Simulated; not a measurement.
# Zone-centre phonons of TaAl3 at 5 GPa: input and output

Theory: DFT PBEsol, scalar-relativistic, plane waves, PAW.

Launched with:
```bash
dft run input.yaml --threads 1 --pin off --max-ram 3072MiB --backend cpu --events-out ev --progress --plain --runs-dir out
```

Input (bare energies are in eV):
```yaml
crystal:
  lattice:
    - [-1.8938952104, 1.8938952104, 4.2036125857]
    - [1.8938952104, -1.8938952104, 4.2036125857]
    - [1.8938952104, 1.8938952104, -4.2036125857]
  atoms:
    - { symbol: Ta, position: [0.5, 0.5, 0.0] }
    - { symbol: Al, position: [0.0, 0.0, 0.0] }
    - { symbol: Al, position: [0.75, 0.25, 0.5] }
    - { symbol: Al, position: [0.25, 0.75, 0.5] }
basis:
  ecutwfc: 420
kpoints:
  mp_grid: { grid: [16, 16, 16] }
hamiltonian:
  xc: pbesol
scf:
  occupations: { method: fermi_dirac, width: 0.15 }
output:
  eigenvalues: true
phonons:
  method: dfpt
  eigenvectors: true
```

Results section of the output:
```
--- Phonons (Γ-DFPT): 6 representative perturbations + reference, on 621 of 4096 k-points (Σ response iterations 18) ---
  k mesh reduced under 4 symmetry operations, with k and −k counted as one. Each operation leaves every solved displacement unchanged or reverses it
  ASR residual: 5.833e-4 → 0.000e0 eV/Å²; symmetrization residual: 3.492e-6 eV/Å²
  ASR residual per site (eV/Å²): 5.83e-4 6.47e-6 1.39e-5 1.39e-5
  Γ frequencies (cm⁻¹): 0.00 0.00 0.00 171.81 219.98 219.98 302.57 334.02 352.95 352.95 378.74 378.74
  non-analytic LO–TO correction: not included (Born effective charges unavailable; polar crystals: no LO–TO splitting at Γ)
```

It took 2.2 min on 1 thread of AMD EPYC 9R45 96-Core Processor (Zen 5), on a shared host, peak memory 2.1 GiB.

In a metal, frequencies and elastic constants depend on the k mesh and the smearing, soft modes and shear constants most. Spin–orbit coupling is left out, which can shift energies with elements as heavy as these. Other phases may be more stable at this pressure.